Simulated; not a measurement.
Relax this structure to zero stress and force, keeping its symmetry:

```xyz
6
Lattice="2.9310 0.0000 0.0000 -1.4655 2.5383 0.0000 0.0000 0.0000 7.7861" Properties=species:S:1:pos:R:3 pbc="T T T"
W     0.0000    1.6922    5.8396
W     1.4655    0.8461    1.9465
N     0.0000    0.0000    7.0826
N     0.0000    0.0000    0.7035
N     0.0000    0.0000    3.1896
N     0.0000    0.0000    4.5965
```

Computed with DFT LDA, scalar-relativistic, plane waves, PAW.

Settings: cutoff 420 eV, Γ-centred mesh 12×12×4 on the computed 6-atom cell, Gaussian smearing of 0.02 eV; no spin polarisation.

Task: What does it relax to?

Result: The volume drops by 0.42 Å³/atom to 9.24 Å³/atom, and the energy falls by 21.6 meV/atom. Final structure:
```
W N
1.0
     2.88350    0.00000    0.00000
    -1.44175    2.49718    0.00000
     0.00000    0.00000    7.69611
W N
2 4
Direct
  0.33333 0.66667 0.75000
  0.66667 0.33333 0.25000
  0.00000 0.00000 0.91021
  0.00000 0.00000 0.08979
  0.00000 0.00000 0.41021
  0.00000 0.00000 0.58979
```

Spin–orbit coupling is left out, which can shift energies with elements as heavy as these.

Cost: 1 run of about 1.1 core-minutes, on Intel Xeon Processor @ 2.70GHz (shared hosts).